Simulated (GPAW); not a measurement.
# CdTe (F-43m) in GPAW: notebook

The runs below take CdTe through equation of state, band structure, with PBE, BP86.

Program: GPAW 26.7.0. These are calculated values, not measurements. Logs are shortened: lines on timing, memory, paths and dates and some standing lists are left out, and cuts for length are marked. The log counts tension as positive stress, the text compression.

**What was measured.**

From a printed reference work, data compilation, for a bulk crystal of CdTe at 0 K: band gap 1.607 eV.

The runs below are set against these values where they give the same quantity.

### Step 1. The crystal as given

The structure is cubic, space group F-43m (No. 216). The conventional cell has a = 6.410 Å, b = 6.410 Å, c = 6.410 Å, α = 90.00°, β = 90.00°, γ = 90.00°. Te (site symmetry -43m) has 4 Cd at 2.78 Å as nearest neighbours. Cd (site symmetry -43m) is surrounded by 4 Te at 2.78 Å.

### Step 2. Equation of state, PBE

run.py reads:

```python
from ase.eos import EquationOfState
from ase.io import Trajectory, read
from ase.units import GPa
from gpaw import GPAW

atoms = read('CdTe.cif')

traj = Trajectory('eos.traj', 'w')
volumes, energies = [], []
for x in [0.94, 0.96, 0.98, 1.0, 1.02, 1.04, 1.06]:
    a = atoms.copy()
    a.set_cell(atoms.cell * x**(1 / 3), scale_atoms=True)
    calc = GPAW(mode='lcao',
                h=0.18,
                basis='dzp',
                xc='PBE',
                kpts={'size': (6, 6, 6), 'gamma': True},
                occupations={'name': 'fermi-dirac', 'width': 0.05},
                convergence={'density': 1e-05, 'energy': 1e-05},
                maxiter=150,
                txt=f'eos-{x:.2f}.txt')
    a.calc = calc
    energies.append(a.get_potential_energy(force_consistent=True))
    volumes.append(a.get_volume())
    calc.write(f'eos-{x:.2f}.gpw')
    traj.write(a)
    print(f'{x:.2f} {volumes[-1]:10.4f} A^3 {energies[-1]:14.6f} eV', flush=True)

v0, e0, B = EquationOfState(volumes, energies, eos='birchmurnaghan').fit()
print(f'V0 = {v0:.4f} A^3, E0 = {e0:.6f} eV, B0 = {B / GPa:.2f} GPa')
```

CdTe.cif reads:

```cif
data_CdTe
_cell_length_a 4.53255447
_cell_length_b 4.53255447
_cell_length_c 4.53255447
_cell_angle_alpha 60.00000000
_cell_angle_beta 60.00000000
_cell_angle_gamma 60.00000000
_space_group_name_H-M_alt 'P1'
_space_group_name_Hall 'P 1'
_space_group_IT_number 1
loop_
_space_group_symop_operation_xyz
'x,y,z'
loop_
_atom_site_label
_atom_site_type_symbol
_atom_site_symmetry_multiplicity
_atom_site_Wyckoff_symbol
_atom_site_fract_x
_atom_site_fract_y
_atom_site_fract_z
_atom_site_occupancy
Te1 Te 1 a 0.7500000000 0.7500000000 0.7500000000 1
Cd1 Cd 1 a 0.0000000000 0.0000000000 0.0000000000 1
```

Potentials or basis: GPAW PAW data sets (gpaw-data 1.2.1), lcao:dzp.

On the command line:

```console
$ OMP_NUM_THREADS=1 python run.py
```

What it wrote:

```text
__  _  _
 | _ |_)|_||  |
 |__||  | ||/\| - 26.7.0

Input parameters:
  mode=LCAO(),
  basis={'default': 'dzp'},
  convergence={'density': 1e-05, 'energy': 1e-05},
  h=0.18,
  kpts=MonkhorstPack(size=(6, 6, 6), gamma=True),
  maxiter=150,
  occupations=Occupations(name='fermi-dirac', width=0.05),
  xc=XC(name='PBE')

                          Te

       Cd

Atoms  # Å, Bohr magnetons
|   | symbol |        x |        y |        z |    initial magnetic moments |
|---|--------|----------|----------|----------|-----------------------------|
| 0 |     Te | 6.660041 | 3.845177 | 2.718950 | ( 0.0000,  0.0000,  0.0000) |
| 1 |     Cd | 0.000000 | 0.000000 | 0.000000 | ( 0.0000,  0.0000,  0.0000) |

Unit cell  # Å
| periodic |        x |        y |        z |  lengths |    angles |
|----------|----------|----------|----------|----------|-----------|
|      yes | 4.440027 | 0.000000 | 0.000000 | 4.440027 | 60.000000 |
|      yes | 2.220014 | 3.845177 | 0.000000 | 4.440027 | 60.000000 |
|      yes | 2.220014 | 1.281726 | 3.625267 | 4.440027 | 60.000000 |

Number of symmetries: 24
Symmetry operations  # r_c * U_cc + t_c -> r_c
|    | kind |            matrix            |
|----|------|------------------------------|
|  0 |  E   |  1, 0, 0,  0, 1, 0,  0, 0, 1 |
|  1 |  σ   |  1, 0, 0,  0, 0, 1,  0, 1, 0 |
|  2 |  σ   |  1, 0,-1,  0, 1,-1,  0, 0,-1 |
|  3 |  C3  |  1, 0,-1,  0, 0,-1,  0, 1,-1 |
|  4 |  C3  |  1,-1, 0,  0,-1, 1,  0,-1, 0 |
|  5 |  σ   |  1,-1, 0,  0,-1, 0,  0,-1, 1 |
|  6 |  σ   |  0, 1, 0,  1, 0, 0,  0, 0, 1 |
|  7 |  C3  |  0, 1, 0,  0, 0, 1,  1, 0, 0 |
|  8 |  C2  |  0, 1,-1,  1, 0,-1,  0, 0,-1 |
|  9 |  S4  |  0, 1,-1,  0, 0,-1,  1, 0,-1 |
| 10 |  C3  |  0, 0, 1,  1, 0, 0,  0, 1, 0 |
| 11 |  σ   |  0, 0, 1,  0, 1, 0,  1, 0, 0 |
| 12 |  S4  |  0, 0,-1,  1, 0,-1,  0, 1,-1 |
| 13 |  C3  |  0, 0,-1,  0, 1,-1,  1, 0,-1 |
| 14 |  S4  |  0,-1, 1,  1,-1, 0,  0,-1, 0 |
| 15 |  C2  |  0,-1, 1,  0,-1, 0,  1,-1, 0 |
| 16 |  C3  |  0,-1, 0,  1,-1, 0,  0,-1, 1 |
| 17 |  S4  |  0,-1, 0,  0,-1, 1,  1,-1, 0 |
| 18 |  S4  | -1, 1, 0, -1, 0, 1, -1, 0, 0 |
| 19 |  C3  | -1, 1, 0, -1, 0, 0, -1, 0, 1 |
| 20 |  C3  | -1, 0, 1, -1, 1, 0, -1, 0, 0 |
| 21 |  S4  | -1, 0, 1, -1, 0, 0, -1, 1, 0 |
| 22 |  σ   | -1, 0, 0, -1, 1, 0, -1, 0, 1 |
| 23 |  C2  | -1, 0, 0, -1, 0, 1, -1, 1, 0 |

BZ-sampling:
  Number of BZ points: 216
  Number of IBZ points: 16

  Monkhorst-Pack size: [6, 6, 6]
  Monkhorst-Pack shift: [0.08333333333333333, 0.08333333333333333, 0.08333333333333333]

K-points  # in reciprocal-cell coordinates
|     |                                coordinates |     weight |
|-----|--------------------------------------------|------------|
|   0 | (  0.00000000,   0.00000000,   0.00000000) | 0.00462963 |
|   1 | (  0.16666667,   0.16666667,   0.00000000) | 0.02777778 |
|   2 | (  0.16666667,   0.16666667,   0.16666667) | 0.03703704 |
|   3 | (  0.33333333,   0.16666667,   0.16666667) | 0.05555556 |
|   4 | (  0.33333333,   0.33333333,  -0.33333333) | 0.05555556 |
|   5 | (  0.33333333,   0.33333333,   0.00000000) | 0.02777778 |
|   6 | (  0.33333333,   0.33333333,   0.16666667) | 0.11111111 |
|   7 | (  0.33333333,   0.33333333,   0.33333333) | 0.03703704 |
|   8 | (  0.50000000,   0.33333333,  -0.33333333) | 0.11111111 |
|   9 | (  0.50000000,   0.33333333,  -0.16666667) | 0.05555556 |
| ... |                                            |            |
|  15 | (  0.50000000,   0.50000000,   0.50000000) | 0.01851852 |

basis functions: 34
Spin-components: 1 (collinear spins)
Bands:           13
Projectors:      11
Spin-degeneracy: 2
Datatype:        <class 'complex'>

Parallelization:
  kpt:    1
  domain: 1
  band:   1

Density:
  Valence electrons: 18.0
  Components: 1
  Grid points: [20 20 20]
  Charge: 0.0  # |e|

Potential:
  Grid points: [20 20 20]

species:
  Te:
    name:    Tellurium
    Z:       52.0
    valence: 6
    core:    46
    charge:  0.0  # [|e|]
    compensation charges:
      type: gauss
      rc: 0.36  # [Å]
      lmax: 2
    cutoffs:
      filter: 2.09  # [Å]
      core: 3.17  # [Å]
    projectors
    | kind |    occ | energy [eV] | rcut [Å] |
    |------|--------|-------------|----------|
    |   5s |  2.000 |     -15.089 |    1.180 |
    |   5p |  4.000 |      -5.955 |    1.196 |
    |    s |        |      12.123 |    1.180 |
    |    p |        |      21.256 |    1.196 |
    |    d |        |       0.000 |    1.238 |

    LCAO basis set for Te:
      Name: dzp
      File: <dir>
      Number of radial functions: 5
      Number of spherical harmonics: 13
        l=0, rc=6.2500 Bohr: 5s-sz confined orbital
        l=1, rc=8.0156 Bohr: 5p-sz confined orbital
        l=0, rc=3.5469 Bohr: 5s-dz split-valence wave
        l=1, rc=4.6875 Bohr: 5p-dz split-valence wave
        l=2, rc=8.0156 Bohr: d-type Gaussian polarization
      Number of RI-basis functions 0

  Cd:
    name:    Cadmium
    Z:       48.0
    valence: 12
    core:    36
    charge:  0.0  # [|e|]
    compensation charges:
      type: gauss
[... 67 lines left out ...]

Unit cell  # Å
| periodic |        x |        y |        z |  lengths |    angles |
|----------|----------|----------|----------|----------|-----------|
|      yes | 4.440027 | 0.000000 | 0.000000 | 4.440027 | 60.000000 |
|      yes | 2.220014 | 3.845177 | 0.000000 | 4.440027 | 60.000000 |
|      yes | 2.220014 | 1.281726 | 3.625267 | 4.440027 | 60.000000 |

Number of symmetries: 24
Symmetry operations  # r_c * U_cc + t_c -> r_c
|    | kind |            matrix            |
|----|------|------------------------------|
|  0 |  E   |  1, 0, 0,  0, 1, 0,  0, 0, 1 |
|  1 |  σ   |  1, 0, 0,  0, 0, 1,  0, 1, 0 |
|  2 |  σ   |  1, 0,-1,  0, 1,-1,  0, 0,-1 |
|  3 |  C3  |  1, 0,-1,  0, 0,-1,  0, 1,-1 |
|  4 |  C3  |  1,-1, 0,  0,-1, 1,  0,-1, 0 |
|  5 |  σ   |  1,-1, 0,  0,-1, 0,  0,-1, 1 |
|  6 |  σ   |  0, 1, 0,  1, 0, 0,  0, 0, 1 |
|  7 |  C3  |  0, 1, 0,  0, 0, 1,  1, 0, 0 |
|  8 |  C2  |  0, 1,-1,  1, 0,-1,  0, 0,-1 |
|  9 |  S4  |  0, 1,-1,  0, 0,-1,  1, 0,-1 |
| 10 |  C3  |  0, 0, 1,  1, 0, 0,  0, 1, 0 |
| 11 |  σ   |  0, 0, 1,  0, 1, 0,  1, 0, 0 |
| 12 |  S4  |  0, 0,-1,  1, 0,-1,  0, 1,-1 |
| 13 |  C3  |  0, 0,-1,  0, 1,-1,  1, 0,-1 |
| 14 |  S4  |  0,-1, 1,  1,-1, 0,  0,-1, 0 |
| 15 |  C2  |  0,-1, 1,  0,-1, 0,  1,-1, 0 |
| 16 |  C3  |  0,-1, 0,  1,-1, 0,  0,-1, 1 |
| 17 |  S4  |  0,-1, 0,  0,-1, 1,  1,-1, 0 |
| 18 |  S4  | -1, 1, 0, -1, 0, 1, -1, 0, 0 |
| 19 |  C3  | -1, 1, 0, -1, 0, 0, -1, 0, 1 |
| 20 |  C3  | -1, 0, 1, -1, 1, 0, -1, 0, 0 |
| 21 |  S4  | -1, 0, 1, -1, 0, 0, -1, 1, 0 |
| 22 |  σ   | -1, 0, 0, -1, 1, 0, -1, 0, 1 |
| 23 |  C2  | -1, 0, 0, -1, 0, 1, -1, 1, 0 |

BZ-sampling:
  Number of BZ points: 216
  Number of IBZ points: 16

  Monkhorst-Pack size: [6, 6, 6]
  Monkhorst-Pack shift: [0.08333333333333333, 0.08333333333333333, 0.08333333333333333]

K-points  # in reciprocal-cell coordinates
|     |                                coordinates |     weight |
|-----|--------------------------------------------|------------|
|   0 | (  0.00000000,   0.00000000,   0.00000000) | 0.00462963 |
|   1 | (  0.16666667,   0.16666667,   0.00000000) | 0.02777778 |
|   2 | (  0.16666667,   0.16666667,   0.16666667) | 0.03703704 |
|   3 | (  0.33333333,   0.16666667,   0.16666667) | 0.05555556 |
|   4 | (  0.33333333,   0.33333333,  -0.33333333) | 0.05555556 |
|   5 | (  0.33333333,   0.33333333,   0.00000000) | 0.02777778 |
|   6 | (  0.33333333,   0.33333333,   0.16666667) | 0.11111111 |
|   7 | (  0.33333333,   0.33333333,   0.33333333) | 0.03703704 |
|   8 | (  0.50000000,   0.33333333,  -0.33333333) | 0.11111111 |
|   9 | (  0.50000000,   0.33333333,  -0.16666667) | 0.05555556 |
| ... |                                            |            |
|  15 | (  0.50000000,   0.50000000,   0.50000000) | 0.01851852 |

basis functions: 34
Spin-components: 1 (collinear spins)
Bands:           13
Projectors:      11
Spin-degeneracy: 2
Datatype:        <class 'complex'>

Parallelization:
  kpt:    1
  domain: 1
  band:   1

Density:
  Valence electrons: 18.0
  Components: 1
  Grid points: [20 20 20]
  Charge: 0.0  # |e|

Potential:
  Grid points: [20 20 20]

species:
  Te:
    name:    Tellurium
    Z:       52.0
    valence: 6
    core:    46
    charge:  0.0  # [|e|]
    compensation charges:
      type: gauss
      rc: 0.36  # [Å]
      lmax: 2
    cutoffs:
      filter: 2.09  # [Å]
      core: 3.17  # [Å]
    projectors
    | kind |    occ | energy [eV] | rcut [Å] |
    |------|--------|-------------|----------|
    |   5s |  2.000 |     -15.089 |    1.180 |
    |   5p |  4.000 |      -5.955 |    1.196 |
    |    s |        |      12.123 |    1.180 |
    |    p |        |      21.256 |    1.196 |
    |    d |        |       0.000 |    1.238 |

    LCAO basis set for Te:
      Name: dzp
      File: <dir>
      Number of radial functions: 5
      Number of spherical harmonics: 13
        l=0, rc=6.2500 Bohr: 5s-sz confined orbital
        l=1, rc=8.0156 Bohr: 5p-sz confined orbital
        l=0, rc=3.5469 Bohr: 5s-dz split-valence wave
        l=1, rc=4.6875 Bohr: 5p-dz split-valence wave
        l=2, rc=8.0156 Bohr: d-type Gaussian polarization
      Number of RI-basis functions 0

  Cd:
    name:    Cadmium
    Z:       48.0
    valence: 12
    core:    36
    charge:  0.0  # [|e|]
    compensation charges:
      type: gauss
      rc: 0.38  # [Å]
      lmax: 2
    cutoffs:
      filter: 2.12  # [Å]
      core: 2.62  # [Å]
    projectors
    | kind |    occ | energy [eV] | rcut [Å] |
    |------|--------|-------------|----------|
    |   5s |  2.000 |      -5.655 |    1.191 |
    |   5p |  0.000 |      -1.186 |    1.228 |
    |   4d | 10.000 |     -11.739 |    1.164 |
    |    s |        |      21.556 |    1.191 |
    |    p |        |      26.026 |    1.228 |
    |    d |        |      15.473 |    1.164 |

    LCAO basis set for Cd:
      Name: dzp
      File: <dir>
      Number of radial functions: 7
      Number of spherical harmonics: 21
        l=0, rc=8.5781 Bohr: 5s-sz confined orbital
        l=1, rc=12.6406 Bohr: 5p-sz confined orbital
        l=2, rc=4.9062 Bohr: 4d-sz confined orbital
        l=0, rc=5.0625 Bohr: 5s-dz split-valence wave
        l=1, rc=7.7188 Bohr: 5p-dz split-valence wave
        l=2, rc=2.9844 Bohr: 4d-dz split-valence wave
        l=1, rc=8.5781 Bohr: p-type Gaussian polarization
      Number of RI-basis functions 0

Reference energy: -336963.801770  # eV

eigensolver:
  <gpaw.new.lcao.eigensolver.LCAOEigensolver object>
density mixing:
  MSR1-Mixer
  Pratt-step length: 0.05
  Maximum mixing coefficient: 0.75
  Old densities: 10
  SVD Regularization: 0.005
  Good broyden scale: 1.0
  Trust region scale: 1.0
  Backstep threshold: 4.0
  History deletion threshold: 6.0
  Fourier metric: weight=20.0, sigma=0.015

occupation numbers:
  Fermi-Dirac:
    width: 0.0500  # eV

FastPoissonSolver using
    Stencil: 12*3+1=37 point O(h^6) finite-difference Laplacian
    FFT axes: [np.int64(0), np.int64(1), np.int64(2)]
    FST axes: []

xc functional:
  name: PBE with 2 nearest neighbor stencil
interpolation: tri-quintic # 5. degree polynomial

convergence criteria:
- Maximum integral of absolute [dens]ity change: 1e-05 electrons / valence electron
- Maximum [total energy] change in last 3 cyles: 1e-05 eV / valence electron
- Maximum integral of absolute [eigenst]ate change: 4e-08 eV^2 / valence electron
maximum number of iterations: 150

SCF iterations
|iter     | |      energy | eigst |  dens |
|---------|-|-------------|-------|-------|
|iter:   1| |   -4.195057 |      c|       |
|iter:   2| |   -4.166765 |      c| -1.38 |
|iter:   3| |   -4.057960 |      c| -1.41 |
|iter:   4| |   -4.056364 |      c| -1.91 |
|iter:   5| |   -4.056082 |      c| -2.37 |
|iter:   6| |   -4.056081 |      c| -3.60 |
|iter:   7| |   -4.056081c|      c| -4.09 |
|iter:   8| |   -4.056081c|      c| -5.17c|

Converged in 8 steps
Energy contributions relative to reference atoms: (reference = -336963.801770)

Energy contributions:
  Kinetic:          30.254198
  Coulomb:         -25.894224
  Zero:              0.119651
  External:          0.000000
  Xc:               -8.535705
  Entropy:          -0.000000
  Spinorbit:         0.000000
  ----------------------------
  Free energy:      -4.056081
  Extrapolated:     -4.056081

dipole moment: (-22.505980, -12.993834, -9.188028)  # |e|*Ang

Fermi level: 5.404
Eigenvalues  # (at kpt = [0.000, 0.000, 0.000])
| band index |      eig [eV] | occ [0-2] |
|------------|---------------|-----------|
|          0 |        -6.945 |     2.000 |
|          1 |        -3.731 |     2.000 |
|          2 |        -3.731 |     2.000 |
|          3 |        -3.729 |     2.000 |
|          4 |        -3.335 |     2.000 |
|          5 |        -3.335 |     2.000 |
|          6 |         4.825 |     2.000 |
|          7 |         4.825 |     2.000 |
|          8 |         4.825 |     2.000 |
|          9 |         5.927 |     0.000 |
|         10 |         9.566 |     0.000 |
|         11 |         9.566 |     0.000 |
|         12 |         9.566 |     0.000 |

Gap: 1.102 eV
Transition (v -> c):
  (s=0, k=0, n=8, [0.00, 0.00, 0.00]) -> (s=0, k=0, n=9, [0.00, 0.00, 0.00])
No difference between direct/indirect transitions
# Writing to eos-0.94.gpw (mode='')
```

It took 2.8 min on 1 thread of AMD EPYC 7B13 (Zen 3), shared host; peak memory 0.28 GiB.

What came out:

| Quantity | Value |
| --- | --- |
| Equilibrium volume | 35.56 Å³/atom (rough: see the caveat) |
| Bulk modulus | 46 GPa (rough) |

Energy against volume, from the lowest point:
```
volume (Å³/atom)  energy (meV/atom)
          30.947             102.47
          31.605              72.58
          32.263              48.32
          32.922              29.37
          33.580              15.26
          34.239               5.59
          34.897               0.00
```

Caveat: the real-space grid adds noise to forces; the minimum lies near or beyond the end of the volumes run; the basis of atomic orbitals isn't converged, which shifts pressures, moduli and gaps.

### Step 3. Band structure, BP86, spin-orbit coupling, no magnetisation

run.py reads:

```python
import numpy as np
from ase.dft.bandgap import bandgap
from ase.io import read, write
from ase.units import GPa
from gpaw import GPAW, PW, setup_paths
from gpaw.spinorbit import soc_eigenstates

setup_paths.insert(0, '.')

atoms = read('CdTe.xyz')

calc = GPAW(mode=PW(600),
            xc='GGA_X_B88+GGA_C_P86',
            kpts={'size': (6, 6, 6), 'gamma': True},
            occupations={'name': 'fermi-dirac', 'width': 0.05},
            nbands=18,
            convergence={'density': 1e-05, 'energy': 1e-05},
            maxiter=150,
            txt='gpaw.txt')
atoms.calc = calc
energy = atoms.get_potential_energy()
forces = atoms.get_forces()
stress = atoms.get_stress()
calc.write('gs.gpw')
write('result.traj', atoms)
print(f'Energy: {energy:.6f} eV')
print('Forces (eV/A):')
print(forces.round(4))
print('Stress (GPa):', (stress / GPa).round(3))
print('Fermi level:', round(calc.get_fermi_level(), 4), 'eV')
print(f'Gap: {bandgap(calc)[0]:.4f} eV, direct: {bandgap(calc, direct=True)[0]:.4f} eV')

path = atoms.cell.bandpath('GXWKGLUWLK,UX', npoints=100, eps=1e-4)
bs_calc = calc.fixed_density(kpts=path, symmetry='off', nbands=31,
                             convergence={'bands': 'CBM+6.0', 'eigenstates': 1e-6}, txt='bands.txt')
bs = bs_calc.band_structure()
bs.write('bs.json')
print(f'Gap on the path: {bandgap(bs_calc)[0]:.4f} eV')

soc = soc_eigenstates(bs_calc, theta=0, phi=0)
np.savetxt('soc_bands.dat', soc.eigenvalues(), fmt='%.4f')
mesh = soc_eigenstates('gs.gpw', theta=0, phi=0)
np.savetxt('soc_mesh.dat', mesh.eigenvalues(), fmt='%.4f')
print('Fermi level with spin-orbit coupling:', round(mesh.fermi_level, 4), 'eV')
```

CdTe.xyz reads:

```xyz
2
Lattice="0.0000000000 3.2050000000 3.2050000000 3.2050000000 0.0000000000 3.2050000000 3.2050000000 3.2050000000 0.0000000000" Properties=species:S:1:pos:R:3 pbc="T T T"
Te     4.8075000000      4.8075000000      4.8075000000
Cd     0.0000000000      0.0000000000      0.0000000000
```

Potentials or basis: PAW data sets generated in the run's folder for this functional, pw.

On the command line:

```console
$ gpaw-setup -f GGA_X_B88+GGA_C_P86 Cd Te
$ OMP_NUM_THREADS=1 python run.py
```

Run time: 72 s. Hardware: 1 thread of AMD EPYC 7B13 (Zen 3), shared host; peak memory 0.37 GiB.

The run converged. Its results:

* Free energy: -4.7736 eV
* Pressure: 3.9 GPa
* Band gap on the k mesh: 0.47 eV, direct
* Band gap along the path: 0.48 eV, direct

Levels at the corners of the path, in eV from the valence-band top:
| point | band 14 | band 15 | band 16 | band 17 | band 18 | band 19 | band 20 | band 21 | band 22 | band 23 |
| --- | --- | --- | --- | --- | --- | --- | --- | --- | --- | --- |
| Γ | -0.97 | 0.00 | 0.00 | 0.00 | 0.00 | 0.48 | 0.48 | 3.98 | 3.98 | 4.38 |
| X | -4.83 | -2.50 | -2.50 | -2.12 | -2.12 | 2.23 | 2.23 | 2.34 | 2.34 | 8.44 |
| W | -4.56 | -3.11 | -2.62 | -2.59 | -2.58 | 3.75 | 4.21 | 4.37 | 4.44 | 5.15 |
| K | -4.60 | -3.23 | -2.90 | -1.97 | -1.92 | 2.53 | 2.57 | 4.12 | 4.34 | 7.02 |
| Γ | -0.97 | 0.00 | 0.00 | 0.00 | 0.00 | 0.48 | 0.48 | 3.98 | 3.98 | 4.38 |
| L | -4.97 | -1.45 | -1.45 | -0.86 | -0.86 | 1.49 | 1.49 | 4.78 | 4.78 | 4.95 |
| U | -4.60 | -3.23 | -2.90 | -1.97 | -1.92 | 2.53 | 2.57 | 4.12 | 4.34 | 7.02 |
| W | -4.56 | -3.11 | -2.62 | -2.59 | -2.58 | 3.75 | 4.21 | 4.37 | 4.44 | 5.15 |
| L | -4.97 | -1.45 | -1.45 | -0.86 | -0.86 | 1.49 | 1.49 | 4.78 | 4.78 | 4.95 |
| K | -4.60 | -3.23 | -2.90 | -1.97 | -1.92 | 2.53 | 2.57 | 4.12 | 4.34 | 7.02 |
| U | -4.60 | -3.23 | -2.90 | -1.97 | -1.92 | 2.53 | 2.57 | 4.12 | 4.34 | 7.02 |
| X | -4.83 | -2.50 | -2.50 | -2.12 | -2.12 | 2.23 | 2.23 | 2.34 | 2.34 | 8.44 |

Caveat: spin-orbit coupling was added after a scalar SCF, so levels and gaps hold it while energy, forces, pressure and moments don't; this program's spin-orbit splittings come out too wide for heavy elements.

### Step 4. Comparison with measurements

Step 3. Measured gap of CdTe: 1.607 eV (0 K; a printed reference work, data compilation). This calculation gives 0.48 eV (-1.13 eV). So large a miss can be the level of theory's own, or it may mean another phase, state or a wrong row. The value is that of BP86, without temperature or zero-point motion.
